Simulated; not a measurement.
# EuAl2Si2: a single-point run

The task is a single-point run on EuAl2Si2. The structure is shown as the input types it.

Program: an electronic-structure code. Level of theory: DFT PBE, scalar-relativistic, plane waves, PAW; settings changed (as first typed). These are calculated values, not measurements.

### 1 Starting point

Symmetry: P-3m1, No. 164, trigonal system. The conventional cell has a = 4.195 Å, b = 4.195 Å, c = 7.013 Å, α = 90.00°, β = 90.00°, γ = 120.00°. Eu (site symmetry -3m) has 6 Si at 3.05 Å in its first shell of neighbours. Around Al (site symmetry 3m) lie 4 Si at 2.52 to 2.59 Å. Si (site symmetry 3m) is surrounded by 4 Al at 2.52 to 2.59 Å and 3 Eu at 3.05 Å.

As a file:

```xyz
20
Lattice="0.0000 0.0000 7.0132 -4.1948 7.2656 0.0000 -4.1948 -7.2656 0.0000" Properties=species:S:1:pos:R:3 pbc="T T T"
Eu   -4.1948    0.0000    0.0000
Eu   -2.0974   -3.6328    0.0000
Eu   -6.2922   -3.6328    0.0000
Eu   -4.1948   -7.2656    0.0000
Al   -2.0974   -1.2109    4.4448
Al   -4.1948    2.4219    4.4448
Al   -4.1948   -4.8437    4.4448
Al   -6.2922   -1.2109    4.4448
Al   -4.1948    4.8437    2.5684
Al   -2.0974    1.2109    2.5684
Al   -6.2922    1.2109    2.5684
Al   -4.1948   -2.4219    2.5684
Si   -2.0974   -1.2109    1.8593
Si   -4.1948    2.4219    1.8593
Si   -4.1948   -4.8437    1.8593
Si   -6.2922   -1.2109    1.8593
Si   -4.1948    4.8437    5.1539
Si   -2.0974    1.2109    5.1539
Si   -6.2922    1.2109    5.1539
Si   -4.1948   -2.4219    5.1539
```

### 2 Input and run

Input file input.yaml:

```yaml
crystal:
  lattice:
    - [0.0, 0.0, 7.0132448526]
    - [-4.1948074752, 7.2656196865, 0.0]
    - [-4.1948074852, -7.2656196808, 0.0]
  atoms:
    - { symbol: Eu, position: [0.0, 0.5, 0.5], spin: 7.34 }
    - { symbol: Eu, position: [0.0, 0.0, 0.5], spin: 7.34 }
    - { symbol: Eu, position: [0.0, 0.5, 1.0], spin: 7.34 }
    - { symbol: Eu, position: [0.0, 0.0, 1.0], spin: 7.34 }
    - { symbol: Al, position: [0.6337784337, 0.1666666667, 0.3333333333] }
    - { symbol: Al, position: [0.6337784337, 0.6666666667, 0.3333333333] }
    - { symbol: Al, position: [0.6337784337, 0.1666666667, 0.8333333333] }
    - { symbol: Al, position: [0.6337784337, 0.6666666667, 0.8333333333] }
    - { symbol: Al, position: [0.3662215663, 0.8333333333, 0.1666666667] }
    - { symbol: Al, position: [0.3662215663, 0.3333333333, 0.1666666667] }
    - { symbol: Al, position: [0.3662215663, 0.8333333333, 0.6666666667] }
    - { symbol: Al, position: [0.3662215663, 0.3333333333, 0.6666666667] }
    - { symbol: Si, position: [0.2651152337, 0.1666666667, 0.3333333333] }
    - { symbol: Si, position: [0.2651152337, 0.6666666667, 0.3333333333] }
    - { symbol: Si, position: [0.2651152337, 0.1666666667, 0.8333333333] }
    - { symbol: Si, position: [0.2651152337, 0.6666666667, 0.8333333333] }
    - { symbol: Si, position: [0.7348847663, 0.8333333333, 0.1666666667] }
    - { symbol: Si, position: [0.7348847663, 0.3333333333, 0.1666666667] }
    - { symbol: Si, position: [0.7348847663, 0.8333333333, 0.6666666667] }
    - { symbol: Si, position: [0.7348847663, 0.3333333333, 0.6666666667] }
basis:
  ecutwfc: 420
  xc_grid: 2
kpoints:
  mp_grid: { grid: [1, 1, 1], shift: [0.0, 0.0, 0.0] }
hamiltonian:
  xc: pbe
scf:
  occupations: { method: gaussian, width: 0.05 }
  lower_state_search: "off"
  max_iter: 100
output:
  forces: true
  eigenvalues: true
  stress: true
magnetization:
  spin_polarized: true
```

Command:

```sh
$ dft run input.yaml --threads 8 --pin off --max-ram 14336MiB --backend cpu --events-out ev --progress --plain --runs-dir out
```

What happens when this is run?

The program finished normally. Convergence says nothing about whether the input makes sense.

Look at the input: kpoints.mp_grid.grid is [1, 1, 1]. Band dispersion is ignored when only one k-point is used.

To check: set kpoints.mp_grid.grid to [3, 3, 3].

Run times: of two timed runs behind this (inputs of 20 atoms), the shorter took 2.6 s of wall time and the longer 22 s, on 8 threads of Arm Neoverse V1. Of these: PBE single point, 22 s. The hosts were shared with other jobs. The program was a development build.
